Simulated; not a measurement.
# CaZn: a line through an energy map

An exercise on one series of results from a longer session: the logs are not shown, and one member is left open.

Program: an electronic-structure code. Level of theory: DFT PBE, scalar-relativistic, plane waves, PAW. These are calculated values, not measurements.

16 further runs of the same task are left out: 16 set aside as unsound or not needed.

## The starting structure

It takes space group Fm-3m (No. 225, cubic). The conventional cell has a = 6.160 Å, b = 6.160 Å, c = 6.160 Å, α = 90.00°, β = 90.00°, γ = 90.00°. Ca (site symmetry m-3m) is surrounded by 6 Zn at 3.08 Å. Around Zn (site symmetry m-3m) lie 6 Ca at 3.08 Å.

Structure file:

```
CELL_PARAMETERS angstrom
0.00000 3.08018 3.08018
3.08018 0.00000 3.08018
3.08018 3.08018 0.00000
ATOMIC_POSITIONS crystal
Ca 0.00000 0.00000 0.00000
Zn 0.50000 0.50000 0.50000
```

It goes back to an entry of the Materials Project, which need not be the stable form.

It is the result of an earlier relaxation at this level (volume 29.22 Å³/atom; gap on the mesh: none (metal)).

## The scan

The energy is mapped over volume and the cell's shape.

The axes are (1) volume per atom: 7 values from 25.72 to 32.73 Å³; (2) c/a of the conventional cell: 7 values from 0.834 to 1.200.

Nothing else is relaxed (symmetry fixes all fractional coordinates). Energies count from the relaxed crystal. Points are written as (first, second).

The first run:

Input file input.yaml:

```yaml
crystal:
  lattice:
    - [0.0, 3.1363236021, 2.6144393547]
    - [3.1363236021, 0.0, 2.6144393547]
    - [3.1363236021, 3.1363236021, 0.0]
  atoms:
    - { symbol: Ca, position: [0.0, 0.0, 0.0] }
    - { symbol: Zn, position: [0.5, 0.5, 0.5] }
basis:
  ecutwfc: 520.0
kpoints:
  mp_grid: { grid: [14, 14, 14] }
hamiltonian:
  xc: pbe
scf:
  occupations: { method: gaussian, width: 0.15 }
output:
  forces: true
  stress: true
  eigenvalues: true
```

The run is started by

```
> dft run input.yaml --threads 1 --pin off --max-ram 2048MiB --backend cpu --events-out ev --progress --plain --runs-dir out
```

Among the steps run: Point (25.72 Å³, 0.834); Point (26.89 Å³, 0.834); The run at (29.22 Å³, 0.834); The run at (30.39 Å³, 0.834); Grid point (31.56 Å³, 0.834).

One table of the session follows, with a row left open; its other results are not shown here.

```
volume per atom (Å³)  energy (meV/atom)  slope (meV/atom per Å³)  pressure (GPa)
               25.72                259                    −40.9             6.5
               26.89                219                    −29.1             4.7
               28.05                  ?                        ?               ?
               29.22                173                    −11.4             1.8
               30.39                163                     −4.7             0.8
               31.56                161                      0.8            −0.1
               32.73                165                      5.3            −0.9
```

**Question.** Estimate the row for volume per atom (Å³) = 28.05.

Worked estimate for «energy (meV/atom)». A straight line through the neighbours (26.89, 219) and (29.22, 173) gives 219 + (173 − 219) × (28.05 − 26.89) / (29.22 − 26.89) = 196; a parabola fitted to 4 rows on both sides gives 191.

As computed: energy (meV/atom): 191; slope (meV/atom per Å³): −19.4; pressure (GPa): 3.1. In «energy (meV/atom)» the line misses by +5 and the parabola by +0.

Energies count from the relaxed crystal. Rows without a step come from runs not printed here or follow by symmetry. Slopes come from the forces (and the stress, where the cell changes), not from differences of energies.

In words: The lowest point of the line is at 31.56 Å³, 161 meV/atom from the zero. A fit to energies and slopes at the lowest point and its two neighbours puts the minimum at 31.380 Å³, with a curvature of about 4.4 meV/atom per (Å³)². V·d²E/dV² there is about 22 GPa, a bulk modulus under this line's constraint. The highest point computed, at 25.72 Å³, lies 98 meV/atom above the lowest. This is one cut through a surface in two coordinates; the map's lowest point lies off it.

Cost: 7 timed runs behind this (inputs of 2 atoms) took 11 s to 10 min of wall time each (median 14 s), on one thread of Arm Neoverse V2. Among them: PBE single point (5 runs), 11 to 15 s each; PBE cell relaxation, 20 s. Each time covers all that its run computed. The hosts were shared with other jobs. The program was a development build.
